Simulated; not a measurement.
The calculation used DFT PBE, scalar-relativistic, plane waves, PAW. Settings: cutoff 420 eV, Γ-centred meshes spaced at most about 0.3 Å⁻¹, and about 0.25 Å⁻¹ or finer for metals (2π included), Gaussian smearing. No spin polarisation.

All energies are static (0 K, no zero-point motion).

Two forms of LuSb were relaxed alike.

A.

```
Lu Sb
1.0
     5.55097    0.00000    0.00000
     0.00000    5.55097    0.00000
     0.00000    0.00000    3.41151
Lu Sb
2 2
Direct
  0.00000 0.00000 0.00000
  0.50000 0.50000 0.00000
  0.00000 0.50000 0.39607
  0.50000 0.00000 0.60393
```

B.

```
Lu Sb
1.0
     0.00000    3.04632    3.04632
     3.04632    0.00000    3.04632
     3.04632    3.04632    0.00000
Lu Sb
1 1
Direct
  0.00000 0.00000 0.00000
  0.50000 0.50000 0.50000
```

Question: Which form is favoured at zero pressure, and by what margin per atom?

Answer: B is lower, by 296 meV/atom. A has space group P4/nmm (No. 129), 26.3 Å³/atom and no gap on its mesh; B has the rock salt type, space group Fm-3m (No. 225), 28.3 Å³/atom and no gap. Counting Sb atoms around Lu (those within 1.25 times the shortest such distance or 1.15 times the sum of covalent radii; a plus sign parts nearer from farther groups), A has Lu 4+4 and B has Lu 6. The lower one is the more open, so pressure narrows the difference. Origin: A, invented; B, reached from a Materials Project cell.

These runs have no spin–orbit coupling, which can matter for Sb. Cells relaxed within their symmetry can be saddle points.
